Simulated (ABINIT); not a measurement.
Write the native input for ABINIT 10.8.3 (patched build) that does the following.

| Quantity | Value |
| --- | --- |
| Task | equation of state |
| Functional | PBE |
| Potentials or basis | JTH PAW PBE v2.0 |
| Cutoff | 408 eV |
| k mesh | 9 × 9 × 5 |
| Occupations | fermi-dirac, width 0.05 eV |
| Spin | no spin polarisation |
| Fine-grid cutoff | 816.342 eV |
| Exchange and correlation inside the PAW spheres | full angular mesh (pawxcdev 0, this build's default; the released program takes 1) |

The system is TiSe.

```
Se Ti
1.0
     3.55900    0.00000    0.00000
    -1.77950    3.08218    0.00000
     0.00000    0.00000    6.22000
Se Ti
2 2
Direct
  0.66667 0.33333 0.75000
  0.33333 0.66667 0.25000
  0.00000 0.00000 0.50000
  0.00000 0.00000 0.00000
```

One way to write it, as run:

run.abi

```
ndtset 7
getwfk -1
scalecart1 3*0.9795861087
scalecart2 3*0.9864848297
scalecart3 3*0.9932883884
scalecart4 3*1.0000000000
scalecart5 3*1.0066227096
scalecart6 3*1.0131594038
scalecart7 3*1.0196128224

pp_dirpath "./"
pseudos "Se.GGA_PBE-JTH.xml, Ti.GGA_PBE-JTH.xml"

acell 3.559 3.559 6.22 Angstrom
rprim
     1.0000000000     0.0000000000     0.0000000000
    -0.5000000000     0.8660254038     0.0000000000
     0.0000000000     0.0000000000     1.0000000000
ntypat 2
znucl 34 22
natom 4
typat 1 1 2 2
xred
     0.6666666667     0.3333333333     0.7500000000
     0.3333333333     0.6666666667     0.2500000000
     0.0000000000     0.0000000000     0.5000000000
     0.0000000000     0.0000000000     0.0000000000

ecut 408.170794 eV
pawecutdg 30.0

kptopt 1
ngkpt 9 9 5
nshiftk 1
shiftk 0.0 0.0 0.0

ixc 11

nband 22
occopt 3
tsmear 0.00183747

nstep 100
tolvrs 1.0e-9

iomode 3
prtwf 1
prtden 0
prteig 0
prtebands 0
enunit 1
```

Potentials or basis: JTH PAW PBE v2.0.

Launch:

```sh
$ abinit run.abi > log 2>&1
```

It gave:

```
Equilibrium volume                        : 17.76 Å³/atom
Bulk modulus at fixed shape and positions : 110 GPa
Pressure derivative of the bulk modulus   : 4.5
```

Caveat: pressures at fixed basis lie under the slope of the energies; the cell was scaled at fixed shape and fractional positions, which overstates the stiffness of a crystal with free parameters, most of all of layers and chains.

Wall time 3 min on 1 thread of Arm Neoverse V2 (shared host), peak memory 0.17 GiB.
